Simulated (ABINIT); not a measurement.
LaBi:

```
Bi La
1.0
     0.00000    3.28250    3.28250
     3.28250    0.00000    3.28250
     3.28250    3.28250    0.00000
Bi La
1 1
Direct
  0.50000 0.50000 0.50000
  0.00000 0.00000 0.00000
```

Base run:

```yaml
Program: ABINIT 10.8.3 (patched build)
Functional: HCTH407
Potentials_or_basis: JTH PAW PBE v2.0
Cutoff: 680 eV
k_mesh: 7 × 7 × 7
Occupations: fermi-dirac, width 0.05 eV
Spin: no spin polarisation
```

Its results: band gap on the k mesh none (metal or under the smearing width); pressure 3.8 GPa.

Question: After a change of settings the same cell gave: band gap on the k mesh none (metal or under the smearing width); pressure 2.0 GPa. Which change was it?
A. functional from HCTH407 to PW91
B. functional from HCTH407 to WC
C. functional from HCTH407 to rPW86PBE
D. functional from HCTH407 to PBEsol

Answer: A.

Caveats: the PAW data sets were made with another functional, which shifts forces and pressure a little; spin-orbit coupling is left out, which moves the levels of the heavy elements.

The runs don't all hold the same shells in valence.

Runs at the PBE level aren't shown here.

Run times: 8 timed runs behind this (inputs of 2 atoms) took 3.2 to 6.6 min of wall time each (median 5.1 min), on one thread of Arm Neoverse V2. For example: PBEsol band structure, 4.5 min; rPW86PBE band structure, 6.6 min. Launch command: `abinit run.abi > log 2>&1`. This isn't a like-for-like benchmark. The hosts were shared, so the times are rough.
